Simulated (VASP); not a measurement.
# Tl: a run that fails (relaxation of the atoms)

Tl, slab, 4 atoms in the cell. PBEsol; PAW potentials Tl_d (PBE set).

INCAR:
```
  GGA = PS
  LDIPOL = True
  IDIPOL = 3
  DIPOL = 0.5 0.5 0.500
  ISMEAR = 1
  SIGMA = 0.1
  LWAVE = False
  LCHARG = False
  ISIF = 0
  NSW = 30
  PREC = Accurate
  LASPH = True
  LREAL = False
  ALGO = Normal
  EDIFF = 1E-6
  NELM = 66
  GGA_COMPAT = False
  IBRION = 2
  EDIFFG = -0.01
  NELMIN = 4
  ENCUT = 310
  NELMDL = -8
  KPAR = 7
```

KPOINTS:
```
Automatic mesh
0
Gamma
  6 6 1
  0 0 0
```

POSCAR:
```
Tl
1.0
    3.4559983565      0.0000000000      0.0000000000
   -1.7279991782      2.9929823722      0.0000000000
    0.0000000000      0.0000000000     23.2875000000
Tl
4
Selective dynamics
Direct
    0.6744730000      0.3334970000      0.3205430000  F F F
    0.3520090000      0.6774320000      0.4421930000  F F F
    0.6806450000      0.3510880000      0.5616210000  T T T
    0.3328220000      0.6534960000      0.6773140000  T T T
```

Commands:
```
cat potpaw_PBE.64/Tl_d/POTCAR > POTCAR
mpirun -np 8 vasp_std > vasp.out
```

VASP's last message:
```
M_divide: can not subdivide 8 nodes by 7
```

## What went wrong?

Cause: k-point groups that do not divide the ranks. KPAR splits the MPI ranks into groups of one size, so it has to divide their number.

Changes that mend it:
```
- KPAR = 7
+ KPAR = 8
```

The faulty run was also given a lower NELM and NSW, to keep it short.
